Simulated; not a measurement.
**MnIr: single point with PBE**

MnIr:

```xyz
2
Lattice="2.7259 0.0000 0.0000 0.0000 2.7259 0.0000 0.0000 0.0000 3.6430" Properties=species:S:1:pos:R:3 pbc="T T T"
Ir    0.0000    0.0000    0.0000
Mn    1.3629    1.3629    1.8215
```

```yaml
Program: an electronic-structure code
Task: single point
Functional: PBE
Potentials_or_basis: built-in PAW
Cutoff: "420 eV (not typed: the program's choice for these potentials)"
k_mesh: 10 × 10 × 7
Occupations: fermi-dirac, width 0.05 eV
Spin: collinear spin, ferromagnetic start
Starting_moments: "[0.6, 4.0] μB"
```

- Pressure: -10.3 GPa
- Band gap on the k mesh: none (metal or under the smearing width)
- Net moment: 1.59 μB per cell
- Absolute moment: 1.98 μB per cell
- Site moments: Ir -0.13; Mn +1.73 μB

Stress tensor (GPa, compression positive):
```
-12.73   0.00   0.00
  0.00 -12.73   0.00
  0.00   0.00  -5.36
```

Levels at points of the mesh, in eV from the Fermi level:
Spin up:
```
             k point  band 14  band 15  band 16  band 17  band 18  band 19  band 20  band 21
  (0.00, 0.00, 0.00)    -1.79    -1.03    -0.59     0.83     1.22     1.22     3.08    11.81
 (0.00, -0.50, 0.00)    -2.42    -1.85    -1.45    -0.78    -0.57     1.48     3.31    11.48
(-0.50, -0.50, 0.00)     0.44     0.86     1.26     1.26     1.90     1.90     1.94     8.86
```
Spin down:
```
             k point  band 13  band 14  band 15  band 16  band 17  band 18
  (0.00, 0.00, 0.00)    -2.12    -0.79    -0.19     1.10     2.02     2.10
 (0.00, -0.50, 0.00)    -1.97    -1.30    -0.97    -0.74     0.52     0.65
(-0.50, -0.50, 0.00)     1.81     1.89     1.90     2.03     2.03     2.14
```

It took 4.7 s on 2 threads of Arm Neoverse V1, on a shared host, peak memory 0.38 GiB.

Caveat: the starting moments weren't kept. Spin-orbit coupling is left out, which matters for the levels of Ir.
